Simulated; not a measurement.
**How much do the gradients of In2O3 with Mn replacing In depend on the method?**

Cell: a supercell of In2O3 (corundum type, R-3c) built from an entry of the Crystallography Open Database (COD), with the ions relaxed around the defect (PBE).

```cif
data_MnIn15O24
_symmetry_space_group_name_H-M 'R3:H'
_symmetry_Int_Tables_number 146
_cell_length_a 10.9740
_cell_length_b 10.9740
_cell_length_c 14.5100
_cell_angle_alpha 90.000
_cell_angle_beta 90.000
_cell_angle_gamma 120.000
loop_
_atom_site_label
_atom_site_type_symbol
_atom_site_symmetry_multiplicity
_atom_site_Wyckoff_symbol
_atom_site_fract_x
_atom_site_fract_y
_atom_site_fract_z
Mn Mn 3 a 0.0000 0.0000 0.3591
In2 In 9 b 0.1682 0.8330 0.6906
In5 In 3 a 0.0000 0.0000 0.1469
In6 In 9 b 0.1665 0.8356 0.4740
In9 In 3 a 0.0000 0.0000 0.6420
In10 In 9 b 0.8352 0.1631 0.3093
In13 In 3 a 0.0000 0.0000 0.8586
In14 In 9 b 0.8341 0.1661 0.5236
O17 O 9 b 0.8141 0.9803 0.5839
O18 O 9 b 0.3163 0.4808 0.5824
O19 O 9 b 0.1457 0.1505 0.2512
O20 O 9 b 0.3156 0.9811 0.5832
O29 O 9 b 0.1815 0.0198 0.4172
O30 O 9 b 0.6861 0.5179 0.4162
O31 O 9 b 0.8516 0.8517 0.7498
O32 O 9 b 0.6839 0.0176 0.4165
```

One atom of each set is listed; the run and its k-mesh use a cell of 40 atoms with edges of 7.97, 7.97, 7.97 Å.

First run. The numbers come from a DFT calculation (PBE, plane waves and PAW, scalar-relativistic, collinear spin, 420 eV cutoff, Γ-centred 3×3×3 k-points, Fermi–Dirac smearing 0.01 eV, cell charge -1). Start moments as typed (μB): 5 on each Mn, none on the rest.

| site | V_zz (10²¹ V/m²) | η | m (μB) |
| --- | --- | --- | --- |
| Mn | 1.95 | 0.00 | 3.89 |
| In2 | 4.66 | 0.31 | 0.00 |
| In5 | 2.36 | 0.00 | 0.00 |
| In6 | 5.64 | 0.28 | 0.00 |
| In10 | 4.51 | 0.56 | 0.00 |
| In14 | 4.88 | 0.55 | 0.00 |
| O17 | -4.44 | 0.52 | 0.00 |
| O18 | -4.43 | 0.61 | 0.00 |
| O19 | -4.95 | 0.58 | 0.03 |
| O20 | -4.35 | 0.55 | 0.01 |
| O29 | -3.63 | 0.97 | 0.03 |
| O30 | -4.58 | 0.51 | 0.01 |
| O31 | -4.41 | 0.48 | 0.00 |
| O32 | -4.46 | 0.62 | 0.00 |

Second run. The same atoms and settings, except that the functional is r2SCAN and the cutoff is 500 eV.

Task: Given the first result, estimate the second.

Result: 

| site | V_zz | η | change of V_zz | m (μB) |
| --- | --- | --- | --- | --- |
| Mn | 2.31 | 0.00 | +0.36 | 4.04 |
| In2 | 4.77 | 0.32 | +0.11 | 0.00 |
| In5 | 2.37 | 0.00 | +0.01 | 0.00 |
| In6 | 5.80 | 0.33 | +0.16 | 0.00 |
| In10 | 4.63 | 0.56 | +0.12 | 0.00 |
| In14 | 5.08 | 0.63 | +0.20 | 0.00 |
| O17 | -4.25 | 0.52 | +0.19 | 0.00 |
| O18 | -4.21 | 0.62 | +0.22 | 0.00 |
| O19 | -4.86 | 0.60 | +0.09 | 0.02 |
| O20 | -4.09 | 0.55 | +0.26 | 0.00 |
| O29 | 3.61 | 0.88 | – | 0.03 |
| O30 | -4.32 | 0.53 | +0.26 | 0.00 |
| O31 | -4.19 | 0.48 | +0.22 | 0.00 |
| O32 | -4.28 | 0.63 | +0.18 | 0.00 |

The largest change of V_zz along a kept axis is on Mn, from 1.95 to 2.31. In per cent, |V_zz| changes by +1 to +4 on In, -6 to -2 on O (all sites that start above 2, bar those whose gradient vanishes or changes sign or whose main axis turns by over 40°). On O29 the largest principal value lies along another axis in the second run, so the two V_zz can't be compared directly. The table leaves out 2 of the 16 sites, with |V_zz| up to 5.72; their tensors move by 0.11 at most along any direction. The statements above cover all sites.

The defect repeats with the cell of 40 atoms, so it feels its images: sites between two images don't show the values beside a lone defect, and zeros or small values of η there can come from the images' arrangement. In and O carry a gradient in the pure host already, so the values there aren't the defect's effect alone. The relaxation keeps the site symmetry 3 of the start, so the impurity can move only along its axis; a distortion that would localise the partly filled state isn't explored. A uniform background compensates the cell's charge. The defect cell has no gap above 0.1 eV on its mesh, so the values can hang on the smearing and the k-mesh. Without spin–orbit coupling (the program notes it for In) the gradients can shift by some per cent, and by up to a factor of two, as the program warns.
For the first run: The cell keeps the host's lattice, where the PBE pressure is 7 GPa (in a charged cell this depends on the convention for the mean potential).
For the second run: The program didn't check the stability of this electronic state in full, so a lower one may lie near.

Time and hardware: of two timed runs behind this (inputs of 40 atoms), the shorter needed 4.7 min of wall time and the longer 7.8 min, on 4 threads of Arm Neoverse V1. Launch command: `dft run input.yaml --threads 4 --pin off --max-ram 8192MiB --backend cpu --events-out ev --progress --plain --runs-dir out`. The machines were shared with other jobs. The program was a development build.
